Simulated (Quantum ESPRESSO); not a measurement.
Set up this calculation in Quantum ESPRESSO 7.5, as the native input.

| Quantity | Value |
| --- | --- |
| Task | single point |
| Functional | PBE |
| Potentials or basis | SG15 PBE 1.2 |
| Cutoff | 1020 eV |
| Density cutoff | 4082 eV |
| k mesh | 4 × 4 × 2 |
| Occupations | fermi-dirac, width 0.05 eV |
| Spin | no spin polarisation |
| Mixing beta | 0.5 |
| Most SCF iterations | 120 |
| SCF threshold | 6e-10 Ry |

Crystal: TaSe2.

```xyz
3
Lattice="3.6011 0.0000 0.0000 -1.8005 3.1186 0.0000 0.0000 0.0000 6.7711" Properties=species:S:1:pos:R:3 pbc="T T T"
Ta    0.0000    0.0000    0.0000
Se    0.0000    2.0791    1.6698
Se    1.8005    1.0395    5.1013
```

The cell is a database's computed one.

The cell isn't the ideal one: volume scaled by 1.08.

These files were run (other wordings do the same):

pw.in

```
&CONTROL
  calculation = 'scf'
  prefix = 'pwscf'
  outdir = './tmp'
  pseudo_dir = './pseudo'
  tprnfor = .true.
  tstress = .true.
  disk_io = 'nowf'
/
&SYSTEM
  ibrav = 0
  nat = 3
  ntyp = 2
  ecutwfc = 75
  nbnd = 28
  occupations = 'smearing'
  smearing = 'fd'
  degauss = 0.00367493
/
&ELECTRONS
  conv_thr = 6d-10
  electron_maxstep = 120
  mixing_beta = 0.5
/
ATOMIC_SPECIES
Ta   180.9479 Ta_ONCV_PBE-1.2.upf
Se    78.9710 Se_ONCV_PBE-1.2.upf
CELL_PARAMETERS angstrom
   3.6010530640    0.0000000000    0.0000000000
  -1.8005265321    3.1186034338    0.0000000000
   0.0000000000    0.0000000000    6.7710931747
ATOMIC_POSITIONS crystal
Ta     0.0000000000    0.0000000000    0.0000000000
Se     0.3333333333    0.6666666667    0.2466072700
Se     0.6666666667    0.3333333333    0.7533927300
K_POINTS automatic
4 4 2 0 0 0
```

Potentials or basis: SG15 PBE 1.2.

Run with:

```console
$ OMP_NUM_THREADS=2 pw.x -in pw.in > pw.out
```

Results of the run:

* Pressure: -5.5 GPa
* Largest force: 0.706 eV/Å
* Band gap on the k mesh: none (metal or under the smearing width)

Caveat: the k mesh is coarse (spacing up to 0.50 Å⁻¹), so the values aren't converged; this functional lacks dispersion, which binds the layers, so the pressure and a relaxed spacing across them are unreliable.

Wall time 32 s on 2 threads of Arm Neoverse V1 (shared host), peak memory 0.12 GiB.
